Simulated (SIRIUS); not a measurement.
# TiRh (P4/mmm) in SIRIUS: equation of state

How stiff is TiRh in PBEsol, and what volume does it want? The cell is scaled to several volumes.

Program: SIRIUS 7.12.0. These are calculated values, not measurements. Logs are shortened: lines on timing, memory, paths and dates and some standing lists are left out, and cuts for length are marked. The log counts tension as positive stress, the text compression.

## 1. The structure

It takes space group P4/mmm (No. 123, tetragonal). Conventional cell: a = 2.988 Å, b = 2.988 Å, c = 3.350 Å, α = 90.00°, β = 90.00°, γ = 90.00°. Around Rh (site symmetry 4/mmm) lie 8 Ti at 2.70 Å and 4 Rh at 2.99 Å. Ti (site symmetry 4/mmm) is surrounded by 8 Rh at 2.70 Å and 4 Ti at 2.99 Å.

## 2. Equation of state, PBEsol, 14.06 Å³/atom (volume scaled by 0.94)

File sirius.json:

```json
{
  "control": {
    "processing_unit": "cpu",
    "std_evp_solver_name": "lapack",
    "gen_evp_solver_name": "lapack",
    "verbosity": 2,
    "print_forces": false,
    "ortho_rf": true,
    "use_second_variation": true,
    "rmt_max": 3.0,
    "num_bands_to_print": 24,
    "save_wf": true
  },
  "parameters": {
    "electronic_structure_method": "full_potential_lapwlo",
    "xc_functionals": ["XC_GGA_X_PBE_SOL", "XC_GGA_C_PBE_SOL"],
    "core_relativity": "dirac",
    "valence_relativity": "iora",
    "num_fv_states": 26,
    "smearing": "fermi_dirac",
    "smearing_width": 0.0018374661,
    "pw_cutoff": 20,
    "gk_cutoff": 3.7,
    "lmax_apw": 11,
    "lmax_rho": 8,
    "lmax_pot": 8,
    "num_mag_dims": 0,
    "auto_rmt": 0,
    "ngridk": [9, 9, 8],
    "shiftk": [0, 0, 0],
    "num_dft_iter": 80,
    "energy_tol": 1e-07,
    "density_tol": 1e-05,
    "use_symmetry": true
  },
  "settings": {"tol_ne": 1e-10},
  "iterative_solver": {"type": "exact"},
  "mixer": {"type": "anderson", "beta": 0.5, "max_history": 8},
  "unit_cell": {
    "lattice_vectors": [[5.5312345893, 0.0, 0.0], [0.0, 5.5312345893, 0.0], [0.0, 0.0, 6.2013506942]],
    "atom_types": ["Rh", "Ti"],
    "atom_files": {"Rh": "Rh.json", "Ti": "Ti.json"},
    "atoms": {"Rh": [[0.0, 0.0, 0.0]], "Ti": [[0.5, 0.5, 0.5]]}
  }
}
```

File Rh.json:

```json
{
  "name": "rhodium",
  "symbol": "Rh",
  "number": 45,
  "mass": 102.9055,
  "rmin": 1e-06,
  "rmt": 2.53,
  "nrmt": 800,
  "rinf": 15.89,
  "core": "1s2s2p3s3p3d",
  "valence": [
    {"basis": [{"enu": 0.19, "dme": 0, "n": 0, "auto": 0}, {"enu": 0.19, "dme": 1, "n": 0, "auto": 0}]},
    {"l": 0, "n": 1, "basis": [{"enu": 0.29, "dme": 0, "n": 0, "auto": 0}]},
    {"l": 1, "n": 2, "basis": [{"enu": 0.29, "dme": 0, "n": 0, "auto": 0}]},
    {"l": 2, "n": 3, "basis": [{"enu": 0.29, "dme": 0, "n": 0, "auto": 0}]},
    {"l": 3, "n": 4, "basis": [{"enu": 0.29, "dme": 0, "n": 0, "auto": 0}]}
  ],
  "lo": [
    {"l": 0, "basis": [{"enu": 0.29, "dme": 0, "n": 0, "auto": 0}, {"enu": 0.29, "dme": 1, "n": 0, "auto": 0}]},
    {
      "l": 0,
      "basis": [{"enu": -2.5664, "dme": 0, "n": 4, "auto": 1}, {"enu": -2.5664, "dme": 1, "n": 4, "auto": 1}]
    },
    {
      "l": 0,
      "basis": [{"enu": -2.5664, "dme": 1, "n": 4, "auto": 1}, {"enu": 0.29, "dme": 0, "n": 0, "auto": 0}]
    },
    {"l": 0, "basis": [{"enu": 0.29, "dme": 0, "n": 0, "auto": 0}, {"enu": 2.7896, "dme": 0, "n": 0, "auto": 0}]},
    {"l": 1, "basis": [{"enu": 0.29, "dme": 0, "n": 0, "auto": 0}, {"enu": 0.29, "dme": 1, "n": 0, "auto": 0}]},
    {
      "l": 1,
      "basis": [{"enu": -1.3962, "dme": 0, "n": 4, "auto": 1}, {"enu": -1.3962, "dme": 1, "n": 4, "auto": 1}]
    },
    {
      "l": 1,
      "basis": [{"enu": -1.3962, "dme": 1, "n": 4, "auto": 1}, {"enu": 0.29, "dme": 0, "n": 0, "auto": 0}]
    },
    {"l": 1, "basis": [{"enu": 0.29, "dme": 0, "n": 0, "auto": 0}, {"enu": 3.1646, "dme": 0, "n": 0, "auto": 0}]},
    {"l": 2, "basis": [{"enu": 0.29, "dme": 0, "n": 0, "auto": 0}, {"enu": 0.29, "dme": 1, "n": 0, "auto": 0}]},
    {"l": 2, "basis": [{"enu": 0.29, "dme": 1, "n": 0, "auto": 0}, {"enu": 0.29, "dme": 2, "n": 0, "auto": 0}]},
    {"l": 2, "basis": [{"enu": 0.29, "dme": 0, "n": 0, "auto": 0}, {"enu": 2.7272, "dme": 0, "n": 0, "auto": 0}]},
    {"l": 3, "basis": [{"enu": 0.29, "dme": 0, "n": 0, "auto": 0}, {"enu": 0.29, "dme": 1, "n": 0, "auto": 0}]},
    {"l": 3, "basis": [{"enu": 0.29, "dme": 0, "n": 0, "auto": 0}, {"enu": 3.0084, "dme": 0, "n": 0, "auto": 0}]}
  ],
  "free_atom": [... radial grid and density of the free atom, the start of the SCF ...]
}
```

File Ti.json:

```json
{
  "name": "titanium",
  "symbol": "Ti",
  "number": 22,
  "mass": 47.867,
  "rmin": 1e-06,
  "rmt": 2.38,
  "nrmt": 800,
  "rinf": 17.51,
  "core": "1s2s2p",
  "valence": [
    {"basis": [{"enu": 0.19, "dme": 0, "n": 0, "auto": 0}, {"enu": 0.19, "dme": 1, "n": 0, "auto": 0}]},
    {"l": 0, "n": 1, "basis": [{"enu": 0.29, "dme": 0, "n": 0, "auto": 0}]},
    {"l": 1, "n": 2, "basis": [{"enu": 0.29, "dme": 0, "n": 0, "auto": 0}]},
    {"l": 2, "n": 3, "basis": [{"enu": 0.29, "dme": 0, "n": 0, "auto": 0}]},
    {"l": 3, "n": 4, "basis": [{"enu": 0.29, "dme": 0, "n": 0, "auto": 0}]}
  ],
  "lo": [
    {"l": 0, "basis": [{"enu": 0.29, "dme": 0, "n": 0, "auto": 0}, {"enu": 0.29, "dme": 1, "n": 0, "auto": 0}]},
    {
      "l": 0,
      "basis": [{"enu": -1.8303, "dme": 0, "n": 3, "auto": 1}, {"enu": -1.8303, "dme": 1, "n": 3, "auto": 1}]
    },
    {
      "l": 0,
      "basis": [{"enu": -1.8303, "dme": 1, "n": 3, "auto": 1}, {"enu": 0.29, "dme": 0, "n": 0, "auto": 0}]
    },
    {"l": 0, "basis": [{"enu": 0.29, "dme": 0, "n": 0, "auto": 0}, {"enu": 3.1147, "dme": 0, "n": 0, "auto": 0}]},
    {"l": 1, "basis": [{"enu": 0.29, "dme": 0, "n": 0, "auto": 0}, {"enu": 0.29, "dme": 1, "n": 0, "auto": 0}]},
    {
      "l": 1,
      "basis": [{"enu": -0.9703, "dme": 0, "n": 3, "auto": 1}, {"enu": -0.9703, "dme": 1, "n": 3, "auto": 1}]
    },
    {
      "l": 1,
      "basis": [{"enu": -0.9703, "dme": 1, "n": 3, "auto": 1}, {"enu": 0.29, "dme": 0, "n": 0, "auto": 0}]
    },
    {"l": 1, "basis": [{"enu": 0.29, "dme": 0, "n": 0, "auto": 0}, {"enu": 3.5384, "dme": 0, "n": 0, "auto": 0}]},
    {"l": 2, "basis": [{"enu": 0.29, "dme": 0, "n": 0, "auto": 0}, {"enu": 0.29, "dme": 1, "n": 0, "auto": 0}]},
    {"l": 2, "basis": [{"enu": 0.29, "dme": 1, "n": 0, "auto": 0}, {"enu": 0.29, "dme": 2, "n": 0, "auto": 0}]},
    {"l": 2, "basis": [{"enu": 0.29, "dme": 0, "n": 0, "auto": 0}, {"enu": 3.044, "dme": 0, "n": 0, "auto": 0}]},
    {"l": 3, "basis": [{"enu": 0.29, "dme": 0, "n": 0, "auto": 0}, {"enu": 0.29, "dme": 1, "n": 0, "auto": 0}]},
    {"l": 3, "basis": [{"enu": 0.29, "dme": 0, "n": 0, "auto": 0}, {"enu": 3.3618, "dme": 0, "n": 0, "auto": 0}]}
  ],
  "free_atom": [... radial grid and density of the free atom, the start of the SCF ...]
}
```

File sirius_start.json:

```json
{
  "control": {
    "processing_unit": "cpu",
    "std_evp_solver_name": "lapack",
    "gen_evp_solver_name": "lapack",
    "verbosity": 1,
    "print_forces": false,
    "ortho_rf": true,
    "use_second_variation": true,
    "rmt_max": 3.0,
    "num_bands_to_print": 24,
    "save_wf": false
  },
  "parameters": {
    "electronic_structure_method": "full_potential_lapwlo",
    "xc_functionals": ["XC_LDA_X", "XC_LDA_C_PW"],
    "core_relativity": "dirac",
    "valence_relativity": "iora",
    "num_fv_states": 26,
    "smearing": "fermi_dirac",
    "smearing_width": 0.0055123983,
    "pw_cutoff": 20,
    "gk_cutoff": 2.96,
    "lmax_apw": 11,
    "lmax_rho": 8,
    "lmax_pot": 8,
    "num_mag_dims": 0,
    "auto_rmt": 0,
    "ngridk": [4, 4, 3],
    "shiftk": [0, 0, 0],
    "num_dft_iter": 30,
    "energy_tol": 0.01,
    "density_tol": 0.05,
    "use_symmetry": true
  },
  "settings": {"tol_ne": 1e-10},
  "iterative_solver": {"type": "exact"},
  "mixer": {"type": "anderson", "beta": 0.5, "max_history": 8},
  "unit_cell": {
    "lattice_vectors": [[5.5312345893, 0.0, 0.0], [0.0, 5.5312345893, 0.0], [0.0, 0.0, 6.2013506942]],
    "atom_types": ["Rh", "Ti"],
    "atom_files": {"Rh": "Rh.json", "Ti": "Ti.json"},
    "atoms": {"Rh": [[0.0, 0.0, 0.0]], "Ti": [[0.5, 0.5, 0.5]]}
  }
}
```

Potentials or basis: all-electron FP-LAPW, apw+lo standard.

On the command line:

```sh
$ OMP_NUM_THREADS=1 sirius.scf --input=sirius_start.json --output=start.json
$ OMP_NUM_THREADS=1 sirius.scf --input=sirius.json --output=output.json --task=1
```

What it wrote:

```text
[info] SIRIUS version : 7.12.0
[info] number of MPI ranks           : 1
[info] MPI grid                      : 1 1
[info] maximum number of OMP threads : 1
[fft] FFT context for density and potential
[fft] =====================================
[fft]   plane wave cutoff                     : 20
[fft]   grid size                             : 40 40 45   total : 72000
[fft]   grid limits                           : -19 20   -19 20   -22 22
[fft]   number of G-vectors within the cutoff : 25715
[fft]   number of G-shells                    : 1917
[fft] FFT context for coarse grid
[fft] =====================================
[fft]   plane wave cutoff                     : 7.4
[fft]   grid size                             : 16 16 18   total : 4608
[fft]   grid limits                           : -7 8   -7 8   -8 9
[fft]   number of G-vectors within the cutoff : 1311
[fft]   number of G-shells                    : 128
[unit cell] lattice vectors
[unit cell]   a1 :       5.5312345893      0.0000000000      0.0000000000
[unit cell]   a2 :       0.0000000000      5.5312345893      0.0000000000
[unit cell]   a3 :       0.0000000000      0.0000000000      6.2013506942
[unit cell] reciprocal lattice vectors
[unit cell]   b1 :       1.1359462713      0.0000000000      0.0000000000
[unit cell]   b2 :       0.0000000000      1.1359462713      0.0000000000
[unit cell]   b3 :       0.0000000000      0.0000000000      1.0131962563
[unit cell] unit cell volume :       189.72757160 [a.u.^3]
[unit cell] 1/sqrt(omega)    :         0.07259969
[unit cell] MT volume        :       124.30464897 (65.52%)
[unit cell] IT volume        :        65.42292262 (34.48%)
[unit cell] number of atom types : 2
[unit cell] type id : 0 symbol : Rh mt_radius :   2.530000 num_atoms : 1
[unit cell] type id : 1 symbol : Ti mt_radius :   2.380000 num_atoms : 1
[unit cell] total number of atoms : 2
[unit cell] number of symmetry classes : 2
[... 414 lines left out ...]
[diagonalize] ik:    4   -2.473644   -1.754169   -1.301628   -1.297075   -1.294960   -0.891009   -0.881497   -0.877905    0.211486    0.249378    0.253648    0.287995    0.315313    0.324916    0.344701    0.353714    0.380380    0.417054    0.452757    0.510838    0.908899    0.933412    0.969894    1.010415
[diagonalize] ...
[diagonalize] ik:   70   -2.473448   -1.753493   -1.300223   -1.298993   -1.297668   -0.886824   -0.884573   -0.882708    0.222914    0.238678    0.262227    0.263674    0.298867    0.321243    0.365561    0.405895    0.410497    0.432125    0.551119    0.553875    0.753769    0.788047    0.859141    0.867492
[diagonalize] ik:   71   -2.473340   -1.753170   -1.301693   -1.298916   -1.297498   -0.889279   -0.884234   -0.882554    0.214478    0.232210    0.254416    0.260402    0.334294    0.339306    0.363034    0.406341    0.412678    0.448409    0.571308    0.572098    0.695368    0.741167    0.885890    0.888079
[diagonalize] ik:   72   -2.473283   -1.753016   -1.299991   -1.299798   -1.298739   -0.886883   -0.886482   -0.884357    0.235819    0.249657    0.254395    0.281731    0.282657    0.307144    0.368493    0.404376    0.428624    0.434208    0.594363    0.599598    0.774022    0.777336    0.793816    0.805886
[diagonalize] ik:   73   -2.473175   -1.752704   -1.301338   -1.299683   -1.298575   -0.889242   -0.886598   -0.884218    0.235482    0.243357    0.254073    0.271542    0.304812    0.315422    0.369894    0.404672    0.429893    0.450575    0.632003    0.635256    0.702939    0.741983    0.818757    0.831863
[diagonalize] ik:   74   -2.473068   -1.752400   -1.301118   -1.301089   -1.298352   -0.889246   -0.889181   -0.884209    0.236848    0.248072    0.251734    0.288864    0.302052    0.302471    0.374576    0.403317    0.438592    0.457801    0.681316    0.695271    0.731063    0.748115    0.753249    0.778371
[generate_core_charge_density] atom class : 0
[generate_core_charge_density]   n,l,k : 1 0 1  energy :        -845.16105564
[generate_core_charge_density]   n,l,k : 2 0 1  energy :        -122.02661597
[generate_core_charge_density]   n,l,k : 2 1 1  energy :        -112.95784840
[generate_core_charge_density]   n,l,k : 2 1 2  energy :        -107.64781768
[generate_core_charge_density]   n,l,k : 3 0 1  energy :         -21.33587045
[generate_core_charge_density]   n,l,k : 3 1 1  energy :         -17.78687252
[generate_core_charge_density]   n,l,k : 3 1 2  energy :         -16.87329571
[generate_core_charge_density]   n,l,k : 3 2 2  energy :         -10.58448564
[generate_core_charge_density]   n,l,k : 3 2 3  energy :         -10.40424715
[generate_core_charge_density] atom class : 1
[generate_core_charge_density]   n,l,k : 1 0 1  energy :        -178.17241336
[... 30 lines left out ...]
[find] valence_eval_sum               :     -17.81648061
[find] core_eval_sum                  :   -3331.49864404
[find] kinetic energy                 :    5845.88917506
[find] enuc                           :   -6823.00796330
[find] <rho|V^{XC}>                   :    -233.48447252
[find] <rho|E^{XC}>                   :    -177.85986359
[find] <mag|B^{XC}>                   :       0.00000000
[find] <rho|V^{H}>                    :   -8961.71982720
[find] smearing (-TS)                 :      -0.00072296
[find] SCF correction                 :       0.00002425
[find] Total energy                   :   -5635.83854117 (Ha),  -11271.67708233 (Ry)
[find] Free energy (E-TS)             :   -5635.83926412 (Ha),  -11271.67852825 (Ry)
[find] band gap (eV)                  :       0.00000000
[find] Efermi                         :       0.39596851
[find] iteration : 9, RMS (target) : 2.2840e-06 (1.0000e-05) , energy difference (target) : -2.5889e-08 (1.0000e-07)
[find] converged after 10 SCF iterations!
[find] Charges and magnetic moments
[find] --------------------------------------------------------------------------------
[find] atom      charge    core leakage
[find] --------------------------------------------------------------------------------
[find]    0   44.134609    2.195330e-08
[find]    1   20.450948    7.612189e-10
[find] total core leakage    : 2.27145162e-08
[find] interstitial charge   : 2.414440
[find] total charge          : 66.999997
[find] Energy
[find] --------------------------------------------------------------------------------
[find] valence_eval_sum               :     -17.81648061
[find] core_eval_sum                  :   -3331.49864404
[find] kinetic energy                 :    5845.88917506
[find] enuc                           :   -6823.00796330
[find] <rho|V^{XC}>                   :    -233.48447252
[find] <rho|E^{XC}>                   :    -177.85986359
[find] <mag|B^{XC}>                   :       0.00000000
[find] <rho|V^{H}>                    :   -8961.71982720
[find] smearing (-TS)                 :      -0.00072296
[find] SCF correction                 :       0.00002425
[find] Total energy                   :   -5635.83854117 (Ha),  -11271.67708233 (Ry)
[find] Free energy (E-TS)             :   -5635.83926412 (Ha),  -11271.67852825 (Ry)
[find] band gap (eV)                  :       0.00000000
[find] Efermi                         :       0.39596851
```

Run time: 75 s. Hardware: 1 thread of Arm Neoverse V2, shared host; peak memory 0.52 GiB.

Results:

```yaml
Free_energy: -153358.9990 eV
Band_gap_on_the_k_mesh: none (metal or under the smearing width)
All_electrons_inside_the_program's_atomic_spheres: Rh 44.13; Ti 20.45 (radii Rh 2.53, Ti 2.38 bohr)
```

(Continued in part 2 of 4.)
